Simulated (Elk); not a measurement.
# CoO: levels along high-symmetry lines

```yaml
crystal:
  lattice:
    - [-1.50800, 1.50800, 2.10725]
    - [1.50800, -1.50800, 2.10725]
    - [1.50800, 1.50800, -2.10725]
  atoms:
    - { symbol: Co, position: [0.00000, 0.00000, 0.00000] }
    - { symbol: O, position: [0.50000, 0.50000, 0.00000] }
```

Atoms are numbered in the order listed.

The conventional cell has a = 3.016 Å, b = 3.016 Å, c = 4.214 Å, α = 90.00°, β = 90.00°, γ = 90.00°. Around Co (atom 1) lie 6 O at 2.11 to 2.13 Å. O (atom 2) is surrounded by 6 Co at 2.11 to 2.13 Å.

The geometry is COD entry 1528838, unchecked; take it as a test cell.

Semilocal functionals without U often leave such compounds metallic or with too small a gap, and the real magnetic order may differ.

Runs of this kind can end on a higher state of the open shell or of the magnetic order, so this needn't be the ground state of the method.

Theory: DFT, PBE, all-electron APW+lo, Dirac cores, scalar-relativistic bands with second-variational spin-orbit coupling (Elk 11.2.3 with local patches).

Settings: a Γ-centred 13×13×13 k mesh, Fermi–Dirac smearing of 0.0816 eV, R·Kmax = 8 on the mean sphere radius, lmax = 10, spin-polarised from start moments Co1 up, magnetisation along z, ending with a spin moment of 2.85 μB in the cell; no run of a second program bears this one out, and levels, gaps and moments can depend on Elk's basis and start; second-variational spin–orbit splittings of p shells run somewhat low.

Points in fractions of the reciprocal vectors of this cell: Γ (0, 0, 0), X (0, 0, 0.5), P (0.25, 0.25, 0.25), N (0, 0.5, 0), M (0.5, 0.5, -0.5), S (0.378, 0.622, -0.378), S0 (-0.378, 0.378, 0.378). The path joins them by straight lines in the order Γ–X–P–N–Γ–M–S–S0–Γ; legs that retrace an earlier one aren't tabulated. Energies are in eV from the Fermi level.

Task: Metal or insulator at this level of theory?

Result: No gap opens: metallic or semimetallic.

Task: Tabulate bands 20 to 25, counted from the lowest band of the run, along the path.

Result: 
| k (1/Å) | point | band 20 | band 21 | band 22 | band 23 | band 24 | band 25 |
| --- | --- | --- | --- | --- | --- | --- | --- |
| 0.00 | Γ | -1.16 | -1.10 | -1.10 | 0.00 | 0.09 | 0.96 |
| 0.37 |  | -1.31 | -0.63 | -0.62 | 0.10 | 0.65 | 2.35 |
| 0.74 |  | -1.70 | -0.04 | -0.03 | 0.26 | 1.04 | 4.76 |
| 1.10 |  | -1.83 | 0.12 | 0.17 | 0.43 | 1.15 | 5.95 |
| 1.47 | X | -1.95 | 0.10 | 0.16 | 0.50 | 1.02 | 5.84 |
| 1.72 |  | -1.76 | 0.10 | 0.14 | 0.73 | 1.11 | 6.28 |
| 1.97 |  | -0.97 | 0.01 | 0.10 | 0.90 | 1.43 | 7.38 |
| 2.22 | P | -0.38 | -0.31 | 0.10 | 0.92 | 1.59 | 8.16 |
| 2.57 |  | -0.34 | -0.28 | 0.11 | 1.25 | 1.92 | 8.37 |
| 2.91 |  | -0.16 | -0.09 | 0.12 | 2.04 | 2.48 | 6.15 |
| 3.26 | N | 0.10 | 0.16 | 0.21 | 2.69 | 2.71 | 5.01 |
| 3.58 |  | -0.18 | -0.11 | -0.06 | 2.37 | 2.38 | 4.78 |
| 3.90 |  | -0.61 | -0.60 | -0.51 | 1.54 | 1.57 | 3.66 |
| 4.22 |  | -0.96 | -0.93 | -0.87 | 0.54 | 0.60 | 1.96 |
| 4.54 | Γ | -1.16 | -1.10 | -1.10 | 0.00 | 0.09 | 0.96 |
| 4.91 |  | -1.28 | -0.62 | -0.56 | 0.16 | 0.52 | 2.42 |
| 5.29 |  | -1.70 | -0.01 | 0.06 | 0.34 | 0.94 | 4.87 |
| 5.66 |  | -1.89 | 0.14 | 0.22 | 0.52 | 1.09 | 6.01 |
| 6.03 | M | -2.01 | 0.11 | 0.19 | 0.59 | 0.96 | 5.85 |
| 6.29 |  | -1.82 | 0.09 | 0.17 | 0.89 | 1.03 | 6.28 |
| 6.54 | S | -1.10 | -0.01 | 0.16 | 1.10 | 1.58 | 7.35 |
| 6.91 |  | -0.53 | -0.09 | 0.12 | 1.53 | 2.21 | 7.30 |
| 7.27 |  | -0.03 | 0.02 | 0.17 | 2.46 | 2.63 | 5.36 |
| 7.64 |  | -0.03 | 0.02 | 0.17 | 2.46 | 2.63 | 5.36 |
| 8.01 |  | -0.53 | -0.09 | 0.12 | 1.53 | 2.21 | 7.30 |
| 8.37 | S0 | -1.10 | -0.01 | 0.16 | 1.10 | 1.58 | 7.35 |
| 8.77 |  | -0.20 | -0.18 | 0.05 | 0.98 | 2.56 | 7.22 |
| 9.16 |  | -0.29 | -0.23 | -0.13 | 0.65 | 2.36 | 4.79 |
| 9.55 |  | -1.01 | -0.78 | -0.69 | 0.30 | 1.05 | 2.39 |
| 9.95 | Γ | -1.16 | -1.10 | -1.10 | 0.00 | 0.09 | 0.96 |

Cost: the Elk run behind this (2 atoms in its input) took 9.8 min (wall time) on one thread (processor not recorded).
